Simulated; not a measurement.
Input file:

```yaml
crystal:
  lattice:
    - [0.0, 3.9572665474, 3.9572665474]
    - [3.9572665474, 0.0, 3.9572665474]
    - [3.9572665474, 3.9572665474, 0.0]
  atoms:
    - { symbol: "Y", position: [0.0, 0.0, 0.0] }
    - { symbol: Sn, position: [0.5, 0.5, 0.5] }
    - { symbol: Sn, position: [0.25, 0.25, 0.25] }
    - { symbol: Sn, position: [0.75, 0.75, 0.75] }
basis:
  ecutwfc: 420
kpoints:
  mp_grid: { grid: [10, 10, 10] }
hamiltonian:
  xc: pbe
scf:
  occupations: { method: gaussian, width: 0.1 }
output:
  forces: true
  stress: true
  eigenvalues: true
```

Command:
```bash
dft run input.yaml --threads 1 --pin off --max-ram 1331MiB --backend cpu --events-out ev --progress --plain --runs-dir out
```

Level of theory: DFT PBE, scalar-relativistic, plane waves, PAW.

Abridged output (final results; tables in files aren't shown):

```
SCF 1 converged in 6 iterations: F = -21921.874000 eV  dr2 = 2.84e-8
SCF converged after 6 iterations
Free energy (F): -21921.874000 eV
Harris-Foulkes:  -21921.874000 eV  (|F-HF|=8.72e-9)
Internal energy: -21921.858196 eV  (E = F + TS)
E sigma→0 (E₀):  -21921.866098 eV
Entropy (-TS):   -0.015805 eV (-3.951 meV/atom)
Fermi energy:    9.450611 eV
--- Per-component energies (eV) ---
  E_band       = -424.686833
  E_kinetic    = 857.043095
  E_local      = -3381.059240  (includes V_loc(G=0)·N_el)
  E_nonlocal   = -48.515115
  E_hartree    = 1872.459922
  E_xc         = -1319.073759
  E_vxc        = -484.179009  (∫ρ·V_xc dr)
  E_paw        = -15230.338705  (= ΣΔE_a)
  E_vpaw       = -1112.898371  (= ΣTr[D̂ρ^β])
  E_aug_tail   = 0.000002  (compensation charges beyond the density's cutoff)
  E_ewald      = -4672.374396
  E_smearing   = -0.015805  (= −TS)
--- Forces (eV/Å), atoms counted from 1 ---
  atom   1  Y      0.00000000     0.00000000     0.00000000
  atom   2  Sn     0.00000000     0.00000000     0.00000000
  atom   3  Sn     0.00000000     0.00000000     0.00000000
  atom   4  Sn     0.00000000     0.00000000     0.00000000
--- Stress (GPa, compression-positive) ---
       -4.186294       0.000000       0.000000
        0.000000      -4.186294       0.000000
        0.000000       0.000000      -4.186294
  P = ⅓ Tr σ = -4.1863 GPa (-41.863 kbar)
--- Band table (eV; the first three rows and the last of 47) ---
  k-point 0: bands = ["-34.2783", "-14.2264", "-14.2264", "-14.2264", "-11.9912", "-11.9912", "-11.9912", "-11.9863", "-11.9863", "-11.7706", "-11.7706", "-11.7706", "-11.7694", "-11.7694", "-11.7500", "-11.7500", "-11.7500", "-11.7278", "-11.7278", "-0.1918", "4.1669", "5.3818", "7.2977", "7.2977", "7.2977", "8.6162", "8.6162", "8.6162", "10.1950", "10.1950", "11.2130", "11.2130"]
  k-point 1: bands = ["-34.2783", "-14.2265", "-14.2264", "-14.2264", "-11.9916", "-11.9916", "-11.9910", "-11.9858", "-11.9858", "-11.7712", "-11.7709", "-11.7709", "-11.7681", "-11.7681", "-11.7504", "-11.7500", "-11.7500", "-11.7289", "-11.7289", "-0.1200", "4.0126", "5.1837", "7.2694", "7.2694", "7.3255", "8.5557", "8.5557", "9.1910", "10.3812", "10.3812", "10.6809", "11.1672"]
  k-point 2: bands = ["-34.2782", "-14.2267", "-14.2264", "-14.2264", "-11.9926", "-11.9926", "-11.9906", "-11.9845", "-11.9845", "-11.7709", "-11.7706", "-11.7706", "-11.7658", "-11.7658", "-11.7531", "-11.7499", "-11.7499", "-11.7320", "-11.7320", "0.0923", "3.5883", "4.7681", "7.1786", "7.1786", "7.6706", "8.5024", "8.5024", "9.8960", "10.3533", "10.6247", "10.6247", "11.2251"]
  k-point 46: bands = ["-34.2781", "-14.2270", "-14.2265", "-14.2261", "-11.9972", "-11.9933", "-11.9895", "-11.9825", "-11.9800", "-11.7733", "-11.7691", "-11.7674", "-11.7642", "-11.7635", "-11.7566", "-11.7549", "-11.7465", "-11.7403", "-11.7356", "2.1346", "2.1810", "2.4802", "5.5212", "7.3775", "8.4158", "8.8110", "9.9106", "9.9955", "11.1340", "11.4305", "11.6268", "12.0314"]
```

The calculation finished and met its thresholds.

The PBE single point behind this (4 atoms in its input) took 17 s of wall time on one thread (processor not recorded). The program was a development build.
